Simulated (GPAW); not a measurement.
# GaAs (P6_3mc) in GPAW: single point with PBE

Aim: the single point of GaAs with PBE.

All numbers are computed with GPAW 26.7.0; they aren't measurements. Logs are shortened: lines on timing, memory, paths and dates and some standing lists are left out, and cuts for length are marked. The log counts tension as positive stress, the text compression.

### 1 The structure

It takes space group P6_3mc (No. 186, hexagonal). The conventional cell has a = 3.994 Å, b = 3.994 Å, c = 6.586 Å, α = 90.00°, β = 90.00°, γ = 120.00°. As (site symmetry 3m) is surrounded by 4 Ga at 2.45 to 2.46 Å. Ga (site symmetry 3m) has 4 As at 2.45 to 2.46 Å as nearest neighbours.

Measurements of this composition are mostly on another form, of space group No. 216.

### 2 Single point, PBE

Contents of run.py:

```python
from ase.dft.bandgap import bandgap
from ase.io import read, write
from ase.units import GPa
from gpaw import GPAW, PW

atoms = read('GaAs.cif')

calc = GPAW(mode=PW(900),
            xc='PBE',
            kpts={'size': (6, 6, 3), 'gamma': True},
            occupations={'name': 'fermi-dirac', 'width': 0.05},
            nbands=18,
            convergence={'density': 1e-05, 'energy': 1e-05},
            maxiter=60,
            txt='gpaw.txt')
atoms.calc = calc
energy = atoms.get_potential_energy()
forces = atoms.get_forces()
stress = atoms.get_stress()
calc.write('gs.gpw')
write('result.traj', atoms)
print(f'Energy: {energy:.6f} eV')
print('Forces (eV/A):')
print(forces.round(4))
print('Stress (GPa):', (stress / GPa).round(3))
print('Fermi level:', round(calc.get_fermi_level(), 4), 'eV')
print(f'Gap: {bandgap(calc)[0]:.4f} eV, direct: {bandgap(calc, direct=True)[0]:.4f} eV')
```

Contents of GaAs.cif:

```cif
data_GaAs
_cell_length_a 3.99359044
_cell_length_b 3.99359044
_cell_length_c 6.58610919
_cell_angle_alpha 90.00000000
_cell_angle_beta 90.00000000
_cell_angle_gamma 120.00000000
_space_group_name_H-M_alt 'P1'
_space_group_name_Hall 'P 1'
_space_group_IT_number 1
loop_
_space_group_symop_operation_xyz
'x,y,z'
loop_
_atom_site_label
_atom_site_type_symbol
_atom_site_symmetry_multiplicity
_atom_site_Wyckoff_symbol
_atom_site_fract_x
_atom_site_fract_y
_atom_site_fract_z
_atom_site_occupancy
As1 As 1 a 0.6666666667 0.3333333333 0.8740159000 1
As2 As 1 a 0.3333333333 0.6666666667 0.3740159000 1
Ga1 Ga 1 a 0.6666666667 0.3333333333 0.4999841000 1
Ga2 Ga 1 a 0.3333333333 0.6666666667 0.9999841000 1
```

Potentials or basis: GPAW PAW data sets (gpaw-data 1.2.1), pw.

Command:

```sh
> OMP_NUM_THREADS=1 python run.py
```

gpaw.txt:

```text
__  _  _
 | _ |_)|_||  |
 |__||  | ||/\| - 26.7.0

Input parameters:
  mode=PW(ecut=900.0000000000001),
  convergence={'density': 1e-05, 'energy': 1e-05},
  kpts=MonkhorstPack(size=(6, 6, 3), gamma=True),
  maxiter=60,
  nbands=18,
  occupations=Occupations(name='fermi-dirac', width=0.05),
  xc=XC(name='PBE')

Diagonalizing LCAO Hamiltonian
Converting LCAO to pw mode

        Ga
            As

            Ga
        As

Atoms  # Å, Bohr magnetons
|   | symbol |         x |        y |        z |    initial magnetic moments |
|---|--------|-----------|----------|----------|-----------------------------|
| 0 |     As |  1.996795 | 1.152850 | 5.756364 | ( 0.0000,  0.0000,  0.0000) |
| 1 |     As | -0.000000 | 2.305701 | 2.463310 | ( 0.0000,  0.0000,  0.0000) |
| 2 |     Ga |  1.996795 | 1.152850 | 3.292950 | ( 0.0000,  0.0000,  0.0000) |
| 3 |     Ga | -0.000000 | 2.305701 | 6.586004 | ( 0.0000,  0.0000,  0.0000) |

Unit cell  # Å
| periodic |         x |        y |        z |  lengths |     angles |
|----------|-----------|----------|----------|----------|------------|
|      yes |  3.993590 | 0.000000 | 0.000000 | 3.993590 |  90.000000 |
|      yes | -1.996795 | 3.458551 | 0.000000 | 3.993590 |  90.000000 |
|      yes |  0.000000 | 0.000000 | 6.586109 | 6.586109 | 120.000000 |

Number of symmetries: 6
Symmetry operations  # r_c * U_cc + t_c -> r_c
|   | kind |            matrix            |
|---|------|------------------------------|
| 0 |  σ   |  1, 1, 0,  0,-1, 0,  0, 0, 1 |
| 1 |  E   |  1, 0, 0,  0, 1, 0,  0, 0, 1 |
| 2 |  C3  |  0, 1, 0, -1,-1, 0,  0, 0, 1 |
| 3 |  σ   |  0,-1, 0, -1, 0, 0,  0, 0, 1 |
| 4 |  σ   | -1, 0, 0,  1, 1, 0,  0, 0, 1 |
| 5 |  C3  | -1,-1, 0,  1, 0, 0,  0, 0, 1 |

BZ-sampling:
  Number of BZ points: 108
  Number of IBZ points: 17

  Monkhorst-Pack size: [6, 6, 3]
  Monkhorst-Pack shift: [0.08333333333333333, 0.08333333333333333, 0.0]

K-points  # in reciprocal-cell coordinates
|     |                                coordinates |     weight |
|-----|--------------------------------------------|------------|
|   0 | (  0.00000000,   0.00000000,   0.00000000) | 0.00925926 |
|   1 | (  0.00000000,   0.00000000,   0.33333333) | 0.01851852 |
|   2 | (  0.16666667,   0.00000000,  -0.33333333) | 0.05555556 |
|   3 | (  0.16666667,   0.00000000,   0.00000000) | 0.05555556 |
|   4 | (  0.16666667,   0.00000000,   0.33333333) | 0.05555556 |
|   5 | (  0.33333333,  -0.16666667,   0.00000000) | 0.05555556 |
|   6 | (  0.33333333,  -0.16666667,   0.33333333) | 0.11111111 |
|   7 | (  0.33333333,   0.00000000,  -0.33333333) | 0.05555556 |
|   8 | (  0.33333333,   0.00000000,   0.00000000) | 0.05555556 |
|   9 | (  0.33333333,   0.00000000,   0.33333333) | 0.05555556 |
| ... |                                            |            |
|  16 | (  0.50000000,   0.50000000,   0.33333333) | 0.05555556 |

Plane wave coefficients: 5613
Cutoff: 900.0000000000001 eV

Spin-components: 1 (collinear spins)
Bands:           18
Projectors:      20
Spin-degeneracy: 2
Datatype:        complex128

Parallelization:
  kpt:    1
  domain: 1
  band:   1

Density:
  Valence electrons: 16.0
  Components: 1
  Grid points: [28 28 48]
  Charge: 0.0  # |e|

Potential:
  Grid points: [28 28 48]

species:
  As:
    name:    Arsenic
    Z:       33.0
    valence: 5
    core:    28
    charge:  0.0  # [|e|]
    compensation charges:
      type: gauss
      rc: 0.33  # [Å]
      lmax: 2
    cutoffs:
      filter: 1.87  # [Å]
      core: 2.96  # [Å]
    projectors
    | kind |    occ | energy [eV] | rcut [Å] |
    |------|--------|-------------|----------|
    |   4s |  2.000 |     -14.487 |    1.058 |
    |   4p |  3.000 |      -5.196 |    1.058 |
    |    s |        |      12.725 |    1.058 |
    |    p |        |      22.016 |    1.058 |
    |    d |        |       0.000 |    1.058 |

    Using partial waves for As as LCAO basis

  Ga:
    name:    Gallium
    Z:       31.0
    valence: 3
    core:    28
    charge:  0.0  # [|e|]
    compensation charges:
      type: gauss
      rc: 0.37  # [Å]
      lmax: 2
    cutoffs:
      filter: 2.06  # [Å]
      core: 4.17  # [Å]
    projectors
    | kind |    occ | energy [eV] | rcut [Å] |
    |------|--------|-------------|----------|
    |   4s |  2.000 |      -8.945 |    1.164 |
    |   4p |  1.000 |      -2.580 |    1.164 |
    |    s |        |      18.266 |    1.164 |
    |    p |        |      24.631 |    1.164 |
    |    d |        |       0.000 |    1.164 |

    Using partial waves for Ga as LCAO basis

Reference energy: -228775.290258  # eV

eigensolver:
  PPCG
  Converge bands: occupied
  niter=2

density mixing:
  MSR1-Mixer
  Pratt-step length: 0.05
  Maximum mixing coefficient: 0.75
  Old densities: 10
  SVD Regularization: 0.005
  Good broyden scale: 1.0
  Trust region scale: 1.0
  Backstep threshold: 4.0
  History deletion threshold: 6.0
  Fourier metric: weight=20.0, sigma=0.015

occupation numbers:
  Fermi-Dirac:
    width: 0.0500  # eV

poisson solver:
  ecut: 7200.000000000001  # eV

xc functional:
  name: PBE with 2 nearest neighbor stencil

convergence criteria:
- Maximum integral of absolute [dens]ity change: 1e-05 electrons / valence electron
- Maximum [total energy] change in last 3 cyles: 1e-05 eV / valence electron
- Maximum integral of absolute [eigenst]ate change: 4e-08 eV^2 / valence electron
maximum number of iterations: 60

SCF iterations
|iter     | |      energy | eigst |  dens |
|---------|-|-------------|-------|-------|
|iter:   1| |  -16.589481 | -0.64 |       |
|iter:   2| |  -16.553906 | -2.93 | -0.89 |
|iter:   3| |  -16.400859 | -2.11 | -0.92 |
|iter:   4| |  -16.404481 | -3.75 | -1.52 |
|iter:   5| |  -16.405063 | -4.61 | -2.03 |
|iter:   6| |  -16.405112 | -5.87 | -2.78 |
|iter:   7| |  -16.405114c| -7.12 | -3.52 |
|iter:   8| |  -16.405114c| -7.75c| -3.97 |
|iter:   9| |  -16.405114c| -7.57c| -4.33 |
|iter:  10| |  -16.405114c| -8.55c| -5.33c|

Converged in 10 steps
Energy contributions relative to reference atoms: (reference = -228775.290258)

Energy contributions:
  Kinetic:          51.812769
  Coulomb:         -45.788875
  Zero:              0.040354
  External:          0.000000
  Xc:              -22.469321
  Entropy:          -0.000081
  Spinorbit:         0.000000
  ----------------------------
  Free energy:     -16.405155
  Extrapolated:    -16.405114

dipole moment: (-0.000035, -0.000058, 20.682503)  # |e|*Ang

Fermi level: 5.240
Eigenvalues  # (at kpt = [0.000, 0.000, 0.000])
| band index |      eig [eV] | occ [0-2] |
|------------|---------------|-----------|
|          0 |        -7.801 |     2.000 |
|          1 |        -6.198 |     2.000 |
|          2 |        -1.725 |     2.000 |
|          3 |         3.711 |     2.000 |
|          4 |         3.711 |     2.000 |
|          5 |         4.772 |     2.000 |
|          6 |         4.956 |     1.993 |
|          7 |         4.956 |     1.993 |
|          8 |         5.490 |     0.013 |
|          9 |         5.699 |     0.000 |
|         10 |         8.472 |     0.000 |
|         11 |         8.472 |     0.000 |
|         12 |         8.839 |     0.000 |
|         13 |        10.378 |     0.000 |
|         14 |        10.378 |     0.000 |
|         15 |        12.286 |     0.000 |
|        ... |               |           |
|         17 |        12.988 |     0.000 |

Gap: 0.534 eV
Transition (v -> c):
  (s=0, k=0, n=7, [0.00, 0.00, 0.00]) -> (s=0, k=0, n=8, [0.00, 0.00, 0.00])
No difference between direct/indirect transitions

Forces  # eV/Ang
|        x |        y |        z |
|----------|----------|----------|
| -0.00000 |  0.00000 | -0.02405 |  # As   0
|  0.00000 |  0.00000 | -0.02414 |  # As   1
|  0.00000 |  0.00000 |  0.02408 |  # Ga   2
|  0.00000 | -0.00000 |  0.02408 |  # Ga   3

Stress tensor  # eV/Ang^3
|         x |         y |         z |
|-----------|-----------|-----------|
| -0.023903 |  0.000000 |  0.000000 |
|  0.000000 | -0.023903 | -0.000000 |
|  0.000000 | -0.000000 | -0.022646 |

# Writing to gs.gpw (mode='')
```

Wall time 24 s (1 thread of Arm Neoverse V2, shared host); peak memory 0.23 GiB.

Results:

* Free energy: -16.4052 eV
* Pressure: 3.8 GPa
* Largest force: 0.024 eV/Å
* Band gap on the k mesh: 0.53 eV, direct

Forces on the atoms (eV/Å):
```
As   0.000  0.000 -0.024
As   0.000  0.000 -0.024
Ga   0.000  0.000  0.024
Ga   0.000  0.000  0.024
```

Stress tensor (GPa, compression positive):
```
3.83 0.00 0.00
0.00 3.83 0.00
0.00 0.00 3.63
```

Levels at points of the mesh, in eV from the valence-band top:
```csv
k point,band 5,band 6,band 7,band 8,band 9,band 10,band 11,band 12
"(0.00, 0.00, 0.00)",-1.24,-0.18,0.00,0.00,0.53,0.74,3.52,3.52
"(0.50, 0.50, 0.00)",-4.10,-2.71,-2.42,-1.22,1.34,2.33,3.81,4.58
```

Expect the measured gap to be larger: semilocal functionals such as PBE lack the derivative discontinuity.
